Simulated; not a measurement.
All numbers below come from DFT PBE, scalar-relativistic, plane waves, PAW. All cells share a 420 eV cutoff and Γ-centred k meshes spaced at most about 0.3 Å⁻¹ (about 0.25 or finer for metals, 2π included). No spin polarisation.

All energies are static (0 K, no zero-point motion).

Two relaxed structures of GaGeTe:

A.

```yaml
crystal:
  lattice:
    - [4.13337, 0.00000, 0.00000]
    - [0.00000, 4.13337, 0.00000]
    - [0.00000, 0.00000, 5.95923]
  atoms:
    - { symbol: Ga, position: [0.50000, 0.50000, 0.50000] }
    - { symbol: Ge, position: [0.00000, 0.00000, 0.00000] }
    - { symbol: Te, position: [0.50000, 0.50000, 0.00000] }
```

B.

```yaml
crystal:
  lattice:
    - [3.70112, 0.00000, 0.00000]
    - [0.00000, 3.70112, 0.00000]
    - [0.00000, 0.00000, 6.27644]
  atoms:
    - { symbol: Ga, position: [0.50000, 0.50000, 0.78671] }
    - { symbol: Ge, position: [0.00000, 0.00000, 0.94900] }
    - { symbol: Te, position: [0.00000, 0.00000, 0.51925] }
```

**Question.** Which would you expect to be lower, and how large is the difference?

**Answer.** B is lower, by 268 meV/atom. A has space group P4/mmm (No. 123), 33.9 Å³/atom and no gap on its mesh; B has space group P4mm (No. 99), 28.7 Å³/atom and no gap. Counting Ge or Te atoms around Ga (for each partner element, those within 1.25 times its shortest distance or 1.15 times the sum of covalent radii, where it is the nearest in units of that sum or under 1.3), A has Ga 2 and B has Ga 8. Even the lower one lies +0.15 eV/atom against the reference forms of the elements (uncorrected), so neither is stable at this level. In A, Ga is surrounded by 2 Te at 2.98 Å; around Ge lie 4 Te at 2.92 Å; Te is surrounded by 4 Ge at 2.92 Å and 2 Ga at 2.98 Å. In B, around Ga lie 4 Ge at 2.81 Å, 4 Te at 3.11 Å and 4 Ga at 3.70 Å; Ge is surrounded by 1 Te at 2.70 Å and 4 Ga at 2.81 Å; Te has 1 Ge at 2.70 Å and 4 Ga at 3.11 Å. Both come from invented guesses. The lowest form computed isn't among them: it has space group R-3m (No. 166), 30.6 Å³/atom, is reached from a Materials Project cell and lies 0.40 eV/atom below the best shown.

No dispersion correction is applied, so the spacing and binding between layers, chains or molecules are poorly described (P4mm), and this can change margins and order among such cells. These runs have no spin–orbit coupling, which can matter for Te. In P4/mmm, P4mm an odd number of electrons in the primitive cell allows no gap without spin; a larger cell or a magnetic state could open one. Cells relaxed within their symmetry can be saddle points. Some types were kept out of the candidates beforehand, so the set may lack a known form.
